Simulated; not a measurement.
# ScS: pressure against volume scale

All results are calculated. Periodic Kohn-Sham DFT of a crystal at fixed atoms, scaled to volume_scale times the given cell; pressure positive in compression, energy less spherical unpolarised free atoms, largest_vzz the field gradient of largest size among the nuclei.

The cell before it is scaled or strained (space group Fm-3m, No. 225):
```
ScS
1.0
      0.0000     2.5830     2.5830
      2.5830     0.0000     2.5830
      2.5830     2.5830     0.0000
Sc S
1 1
Direct
  0.50000 0.50000 0.50000
  0.00000 0.00000 0.00000
```

Settings of every row: method all-electron PAW; functional LDA; relativity scalar; k mesh 10x10x10; filling fermi-dirac; smearing width 0.02 eV; nucleus gaussian.

Atom start moment: 0 on all atoms.

| row | volume scale | V (Å³/atom) | pressure (GPa) |
| --- | --- | --- | --- |
| 1 | 0.94 | 16.199 | 2.752 |
| 2 | 0.96 | 16.544 | 0.127 |
| 3 | 0.98 | 16.889 | -2.226 |
| 4 | 0.99 | 17.061 | -3.31 |
| 5 | 1 | 17.233 | -4.335 |
| 6 | 1.01 | 17.406 | -5.306 |
| 7 | 1.02 | 17.578 | ? |
| 8 | 1.04 | 17.923 | -7.917 |
| 9 | 1.06 | 18.267 | -9.432 |

Question: what pressure should row 7 give?

Worked fit of pressure. Take u = (V_r/V)^(2/3) − 1 with V_r = 17.147 Å³ an atom, which is twice the finite (Eulerian) strain; such expansions in the strain, on which the Birch-Murnaghan equation of state is built, carry the rest volume and the bulk modulus. The shown rows have u = 0.03864, 0.02415, 0.01016, 0.00336, -0.00333, -0.00994, -0.02908, -0.0413. Least squares give pressure = −3.8278 + 153.038 × u + 434.05 × u² + 328 × u³ GPa; a parabola predicts inner rows, each left out in turn, worse (root mean square 0.0054 against 0.0027 GPa). The rows lie off it by -0.001, 0.001, 0.002, -0.001, -0.002, 0.000, 0.002, -0.001. The pressure vanishes at u = 0.0234, or V = 16.56 Å³ an atom, and there the bulk modulus at fixed shape and fractions is B = −V dP/dV = (2/3)(1 + u) dP/du = 119 GPa. The withheld row has u = -0.01641, so the fit gives −3.8278 + 153.038 × (-0.01641) + 434.05 × (-0.01641)² + 328 × (-0.01641)³ = -6.224 GPa.

The calculation gave -6.224 GPa. The fit meets it to the printed digit.

Timing: 9 timed runs behind this (inputs of 2 atoms) took 4.4 to 7.8 s of wall time each (median 4.7 s), on one thread of Arm Neoverse V2. Launch command: `dft run input.yaml --threads 1 --pin off --max-ram 3072MiB --backend cpu --events-out ev --progress --plain --runs-dir out`. The hosts were shared, and the program was a development build.
